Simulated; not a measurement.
## Ti3O — Ti-47 nuclear quadrupole resonance

Cell: a computed structure from the Materials Project (it need not be an observed phase), ions relaxed with PBE at fixed cell.

Space group P312 (No. 149); a = 5.1353, c = 14.2353 Å, γ = 120.00°.

```
site  Wyckoff  site symmetry       x       y       z
 Ti1       6l              1  0.6620  0.6616  0.2552
 Ti2       6l              1  0.6622  0.6622  0.9211
 Ti3       6l              1  0.6671  0.9951  0.4119
 O19       2h            3..  0.3333  0.6667  0.1668
 O20       2i            3..  0.6667  0.3333  0.8330
 O23       1b            3.2  0.0000  0.0000  0.5000
 O24       1d            3.2  0.3333  0.6667  0.5000
```

One atom of each set is listed.

All values are calculated (DFT, PBE, plane waves and PAW (field gradients read without the response of the frozen cores, which leaves them typically 4 to 6 % off), scalar-relativistic, 420 eV cutoff, Γ-centred 8×8×3 k-points, Fermi–Dirac smearing 0.05 eV), not measured.

Ti-47: I = 5/2, Q = 302.0 mb (year-2017 value). Static lattice, zero field.

Problem. At which frequencies do the Ti-47 NQR lines lie?

Solution. For I = 5/2 and η = 0 the lines are 3|C_Q|/20 and twice that; η pulls their ratio below 2. At large η the states mix, and weaker lines appear at sums of the main ones; lines under 5 % of the strongest are left out.

| site | atoms | V_zz (10²¹ V/m²) | C_Q (MHz) | η | line frequencies (MHz) |
| --- | --- | --- | --- | --- | --- |
| Ti1 | 6 | 1.39 | 10.2 | 0.75 | 2.27, 2.80, 5.07 |
| Ti2 | 6 | 0.83 | 6.06 | 0.34 | 1.02, 1.78 |
| Ti3 | 6 | 1.42 | 10.4 | 0.66 | 2.17, 2.91 |

Problem. And for Ti-49 (I = 7/2, Q = 247.0 mb) on Ti3?

Solution. C_Q scales with Q to 8.50 MHz, with lines at 1.10, 1.20, 1.74, 2.31 MHz.

The run finds no gap above 0.1 eV (a metal, or nearly one), so the gradients can move by 10 % or more with the k-mesh. Semilocal functionals can leave a metal where correlation in the d or f shell opens a gap in the real compound, and that would change the values at and beside Ti.

Time and hardware: the run behind this (24 atoms in its input) took 3.6 min of wall time on one thread of AMD EPYC 9R14 (Zen 4), with a peak memory of 1.4 GiB. The command was `dft run input.yaml --threads 1 --pin off --max-ram 3072MiB --backend cpu --events-out ev --progress --plain --runs-dir out`. The host was shared, and the program was a development build.
